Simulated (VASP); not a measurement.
Here is a VASP 6.6.1 calculation.

INCAR

```
PREC = Accurate
ENCUT = 520
EDIFF = 1E-7
ISMEAR = 0
SIGMA = 0.05
LREAL = F
LASPH = T
NELM = 100
ALGO = Fast
ISIF = 2
LWAVE = F
LCHARG = F
GGA = PS
NBANDS = 20
```

KPOINTS

```
Automatic mesh
0
Gamma
  9 9 4
```

Contents of POSCAR:

```
Al2O3
1.0
    2.8843249483      0.0000000000      0.0000000000
   -1.4421624742      2.4978986780      0.0000000000
    0.0000000000      0.0000000000      9.3367544600
Al O
2 3
Direct
    0.0000000000      0.0000000000      0.1499923300
    0.0000000000      0.0000000000      0.8500076700
    0.3333333333      0.6666666667      0.2223169200
    0.6666666667      0.3333333333     -0.0160655398
    0.3333333333      0.6666666667      0.7776830800
```

Potentials or basis: VASP PAW PBE potentials, release 64 (Al, O).

Run with:

```console
$ cat potpaw_PBE.64/Al/POTCAR potpaw_PBE.64/O/POTCAR > POTCAR
$ mpirun -np 1 vasp_std > vasp.out
```

Question: Estimate the pressure.

Answer: -1.9 GPa.

Question: What does it give for the band gap on the k mesh?

Answer: 4.05 eV, indirect (least direct gap 4.58 eV).

Question: What does it give for the largest force?

Answer: 2.480 eV/Å.

Stress tensor (GPa, compression positive):
```
-2.03  0.00  0.00
 0.00 -2.03  0.00
 0.00  0.00 -1.60
```

Caveat: the PAW data sets were made with another functional, which shifts forces and pressure a little; an odd mesh through Γ misses points on the zone boundary, where band edges often lie.

The PBEsol single point behind this (5 atoms in its input) needed 54 s on one MPI rank of AMD EPYC 9R45 (Zen 5). The host was shared with other jobs, which can slow a run.
